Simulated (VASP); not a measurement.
Runs of VASP 6.6.1 on ScAs. It takes space group Fm-3m (No. 225, cubic). Conventional cell: a = 5.464 Å, b = 5.464 Å, c = 5.464 Å, α = 90.00°, β = 90.00°, γ = 90.00°. As (site symmetry m-3m) is surrounded by 6 Sc at 2.73 Å. Sc (site symmetry m-3m) is surrounded by 6 As at 2.73 Å. 

```csv
task,level,potentials or basis,spin,cell,k mesh,cutoff (eV),smearing,other keys,pressure (GPa)
single point,RPBE,"VASP PAW PBE potentials, release 64 (As_GW, Sc_sv_GW)",off,as given,8 × 8 × 8,550,gaussian 0.1 eV,-,3.0
density of states,vdW-DF,"VASP PAW PBE potentials, release 54 (As, Sc_sv)","SOC, no magnetisation",volume scaled by 1.15,6 × 6 × 6,520,gaussian 0.05 eV,-,(a)
single point,PBEsol+D3,"VASP PAW PBE potentials, release 64 (As_GW, Sc_sv_GW)","SOC, no magnetisation",as given,6 × 6 × 6,600,gaussian 0.05 eV,-,-4.5
band structure,r2SCAN+rVV10,"VASP PAW PBE potentials, release 64 (As, Sc_sv)",off,as given,8 × 8 × 8,520,tetrahedron,ISMEAR = -5; SIGMA = 0.1; LASPH = no,(b)
density of states,TPSS+D3,"VASP PAW PBE potentials, release 64 (As, Sc_sv)","SOC, no magnetisation",as given,6 × 6 × 6,520,tetrahedron,-,-1.8
```

Q: Fill in the values left out.

A: (a) -5.7; (b) 0.4.

Caveats: the PAW data sets were made with another functional, which shifts forces and pressure a little; pairwise dispersion overbinds metals, which lowers pressure and volume (some runs); tetrahedron occupations give inexact forces and stress in metals (some runs).

Runs at the PBE level aren't shown here.

Time and hardware: 5 timed runs behind this (inputs of 2 atoms) took 29 s to 6 min of wall time each (median 3.5 min), on one MPI rank of Intel Xeon Platinum 8488C (Sapphire Rapids). Among them: RPBE single point, 29 s; PBEsol+D3 single point with spin-orbit coupling, 2.1 min. Launch command of the longest: `mpirun -np 1 vasp_ncl > vasp.out`. The times give a sense of scale, and aren't a controlled comparison. The hosts were shared with other jobs.
